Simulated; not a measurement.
**Two states of EuSi2**

```yaml
crystal:
  lattice:
    - [-2.15889, 2.15889, 6.84685]
    - [2.15889, -2.15889, 6.84685]
    - [2.15889, 2.15889, -6.84685]
  atoms:
    - { symbol: Eu, position: [0.00000, 0.00000, 0.00000] }
    - { symbol: Eu, position: [0.75000, 0.25000, 0.50000] }
    - { symbol: Si, position: [0.41400, 0.41400, 0.00000] }
    - { symbol: Si, position: [0.16400, 0.66400, 0.50000] }
    - { symbol: Si, position: [0.33600, 0.83600, 0.50000] }
    - { symbol: Si, position: [0.58600, 0.58600, 0.00000] }
```

Method: PBE; PAW, plane waves to 420 eV, 6×6×6 Γ-centred mesh, methfessel-paxton occupations (width 0.2004 eV), atoms fixed.

State A: Eu1 up, Eu2 down (collinear spin). State B: Eu1 up, Eu2 up (collinear spin).

**Question.** Compare the two self-consistent states.

**Answer.** State A is lower by 1.3 meV an atom at zero smearing. So small a gap isn't resolved on this mesh where a state is a metal.

```csv
state,free energy (meV/atom),largest moment in a small sphere (μB),net moment (μB/cell),gap on mesh (eV),pressure (GPa),largest force (eV/Å)
A,0.0,6.68,0.00,metal,-2.0,0.28
B,1.1,6.68,13.80,metal,-2.0,0.33
```

Origin: a database entry at a rescaled volume. Caveats: the k mesh is coarse if the cell is a metal; wide smearing; f shells without a U or exact exchange are poorly placed.

Of two timed runs behind this (inputs of 6 atoms), the shorter took 2.7 min of wall time and the longer 3.7 min, on one thread (processor not recorded). The program was a development build.
